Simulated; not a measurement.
Input and command of a calculation (plane waves; scalar-relativistic PAW potentials unless the input names others):

```yaml
crystal:
  lattice:
    - [0.0, 2.2382557129, 2.2382557129]
    - [2.2382557129, 0.0, 2.2382557129]
    - [2.2382557129, 2.2382557129, 0.0]
  atoms:
    - { symbol: Mg, position: [0.0, 0.0, 0.0] }
basis:
  ecutwfc: 420
kpoints:
  mp_grid: { grid: [16, 15, 17] }
hamiltonian:
  xc: pbe
scf:
  occupations: { method: gaussian, width: 0.1 }
  max_iter: 80
output:
  forces: true
  eigenvalues: true
  stress: true
```

```bash
dft run input.yaml --threads 1 --pin off --max-ram 2560MiB --backend cpu --events-out ev --progress --plain --runs-dir out
```

Abridged log:
```
Pseudopotentials: kind: paw
Pseudopotential: Mg, paw, valence charge 10, recommended cutoff 420 eV (normal)
Functional definition: PBE
Crystal: 1 atom, lattice volume = 22.426 Å³
Basis set: ecut = 420 eV, 411 PW (Γ), exchange–correlation on 48×48×48 points (8 copies of the dense FFT grid, shifted against one another)
Bands: 9, of which v1, the nominal top of the filled ones, is band 5 counted from 1 (4 counted from 0)
Symmetry: 2 space group operations
k-points: 2041 of 4080
Initial density: superposition of atomic densities (neutral atoms: chi_scale 0, normalization atom), corrected by the library's trained network
Initial wavefunctions: pseudopotential atomic-orbital guess
Functional: x = pbe(κ = 0.804, μ = 0.21951497), c = pbe(β = 0.06672455)
SCF iter   1: F=—  HF=-1923.788137 eV  |F-HF|=—  |Δ(HF+E_count)|=         —  Δρ=4.32e-4  dr2=1.48e-5  ethr=1.77e-3  ⟨swp⟩=5.3  Hψ=127860  notcnv=0
SCF iter   2: F=—  HF=-1923.788257 eV  |F-HF|=—  |Δ(HF+E_count)|=   1.20e-4  Δρ=2.50e-4  dr2=6.19e-6  ethr=1.48e-7  ⟨swp⟩=2.8  Hψ=46766  notcnv=0
SCF iter   3: F=—  HF=-1923.788265 eV  |F-HF|=—  |Δ(HF+E_count)|=   7.34e-6  Δρ=7.45e-5  dr2=4.25e-7  ethr=6.19e-8  ⟨swp⟩=2.0  Hψ=26518  notcnv=0
SCF iter   4: F=-1923.788264 eV  HF=-1923.788264 eV  |F-HF|=8.29e-8  |Δ(HF+E_count)|=   2.69e-7  Δρ=2.55e-5  dr2=6.32e-8  ethr=4.25e-9  ⟨swp⟩=2.0  Hψ=28556  notcnv=0
SCF iter   5: F=-1923.788264 eV  HF=-1923.788264 eV  |F-HF|=4.13e-9  |Δ(HF+E_count)|=   4.96e-8  Δρ=6.95e-6  dr2=5.95e-9  ethr=6.32e-10  ⟨swp⟩=2.0  Hψ=26490  notcnv=0
SCF iter   6: F=-1923.788264 eV  HF=-1923.788264 eV  |F-HF|=4.77e-11  |Δ(HF+E_count)|=   2.47e-9  Δρ=6.20e-7  dr2=5.57e-11  ethr=5.95e-11  ⟨swp⟩=2.0  Hψ=55566  notcnv=0
SCF 1 converged in 6 iterations: F = -1923.788264 eV  dr2 = 5.57e-11
SCF converged after 6 iterations
Free energy (F): -1923.788264 eV
Harris-Foulkes:  -1923.788264 eV  (|F-HF|=4.77e-11)
Internal energy: -1923.785977 eV  (E = F + TS)
E sigma→0 (E₀):  -1923.787121 eV
Entropy (-TS):   -0.002287 eV (-2.287 meV/atom)
Fermi energy:    5.815721 eV
--- Forces (eV/Å), atoms counted from 1 ---
  atom   1  Mg     0.00000000     0.00000000     0.00000000
--- Stress (GPa, compression-positive) ---
        1.179751       0.057816      -0.015447
        0.057816       1.099159       0.038933
       -0.015447       0.038933       1.186586
  P = ⅓ Tr σ = 1.1552 GPa (11.552 kbar)
```

Find the fault.

The fault is a mesh that breaks the symmetry (kpoints.mp_grid.grid: [16, 16, 16] → [16, 15, 17], the first being the value of the sound run). Setting it back cures it. The log, from which this was withheld above, says: «Warning: crystal.symmetry: narrowed to the stabiliser of the k-point mesh — unitary ops 48 → 2; excluded 46 operations that carry a point of the 16×15×17 mesh (shift [0, 0, 0]) off the mesh (the run samples exactly the mesh kpoints.mp_grid names, as under crystal.symmetry.detect: false, and its converged state has the mesh's symmetry, not the crystal's; ε∞ …» The run converged all the same, with an energy at zero smearing 1.63 meV/atom below the reference's, pressure 1.16 GPa, largest force 0.000 eV/Å, no gap on the mesh, so convergence alone doesn't show that an input is right. A reference run from the same start on usual settings converged with pressure 1.15 GPa, largest force 0.000 eV/Å, no gap on the mesh.

Time: 23 s on 1 thread of Arm Neoverse V1, on a shared host, peak memory 0.66 GiB.